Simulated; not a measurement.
## Competing spin states in FeAgS2

```
CELL_PARAMETERS angstrom
-2.71855 2.71855 5.42395
2.71855 -2.71855 5.42395
2.71855 2.71855 -5.42395
ATOMIC_POSITIONS crystal
Fe 0.50000 0.50000 0.00000
Fe 0.25000 0.75000 0.50000
Ag 0.00000 0.00000 0.00000
Ag 0.75000 0.25000 0.50000
S 0.37500 0.41070 0.53570
S 0.58930 0.12500 0.96430
S 0.87500 0.83930 0.46430
S 0.16070 0.62500 0.03570
```

Computed with plane-wave PAW DFT: PBE with U_eff = 4.0 eV on Fe d (all-electron-ortho-atomic projectors), 420 eV cutoff, 6×6×6 Γ-centred mesh, fermi-dirac occupations of width 0.050 eV. The atoms are fixed and numbered as listed; spin is collinear, without spin-orbit coupling.

The cycle has several fixed points for this cell. Moments (μB):

```tsv
state	Fe1	Fe2	other atoms together	size of the net moment a cell
A	3.23	3.52	0.28	8.00
B	3.45	-3.45	0.00	0.00
C	0.00	0.00	0.00	0.00
```

Site moments are taken in small spheres that don't touch (radius about 0.4 of the atom's shortest bond), so those of the magnetic atoms read low, and they needn't add up to the net moment. State C was run without spin polarisation.

Question: What is the order in energy at zero smearing?

Answer: State B (antiparallel, compensated) is lowest; A (parallel moments) lies 52 meV above it, C (without moments) lies 538 meV above it, all counted an atom of the cell.

Question: How much does the cell gain by forming moments?

Answer: 538 meV an atom of the cell, or 2152 meV for each Fe atom, against state C, which has none. A run without spin would miss this and give wrong energies and forces. That state isn't the paramagnet, which keeps its moments, so this is no ordering energy, and a U raises it further by its penalty on part-filled orbitals.

The cell is that of a Crystallography Open Database entry, unchanged.

Caveats: only orders that fit this cell and collinear spins were tried, so the true order may need a larger cell or canted moments; atoms and cell are not relaxed, and each state would relax in its own way; the U is a value in common use, not computed for this crystal; the k mesh is coarse, so differences of a few meV are uncertain where a state is a metal; at this level the entry's cell stands at +6 GPa (positive in compression); one start a pattern, so a lower state of the same pattern may exist.
